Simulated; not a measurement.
Input of a run:

File input.yaml:

```yaml
crystal:
  lattice:
    - [3.02, 0.0, 0.0]
    - [-1.51, 2.6153967194, 0.0]
    - [0.0, 0.0, 3.05]
  atoms:
    - { symbol: W, position: [0.0, 0.0, 0.0] }
    - { symbol: B, position: [0.6666666667, 0.3333333333, 0.5] }
    - { symbol: B, position: [0.3333333333, 0.6666666667, 0.5] }
hamiltonian:
  xc: lda
  pseudopotentials: { kind: paw }
kpoints:
  mp_grid: { grid: [10, 10, 9] }
scf:
  occupations: { method: fermi_dirac, width: 0.05 }
  n_extra_bands: 7
output:
  forces: true
  stress: true
  eigenvalues: true
  dos: { projected: true, de: 0.05, nscf_kmesh: { grid: [15, 15, 14] } }
  write_density: true
  write_potential: true
  elf: true
  volumetric_format: npy
```

Potentials or basis: built-in PAW.

The run is started by

```console
$ dft run input.yaml --threads 2 --pin off --max-ram 5632MiB --backend cpu --events-out ev --progress --plain --runs-dir out
```

Estimate the pressure.

22.3 GPa.

Estimate the band gap on the k mesh.

none (metal or under the smearing width).

Stress tensor (GPa, compression positive):
```
17.07  0.00  0.00
 0.00 17.07  0.00
 0.00  0.00 32.73
```

Caveat: the PAW data sets come from PBE, with cores solved anew for the run's functional, which leaves a small shift of forces and pressure; the density of states is complete only up to the lowest level of the last band computed. The run has no spin-orbit coupling, so splittings on W are missing.

Run time: the run behind this (3 atoms in its input) needed 2.8 s of wall time on 2 threads of Arm Neoverse V2, with a peak memory of 0.32 GiB. The host was shared, and the program was a development build.
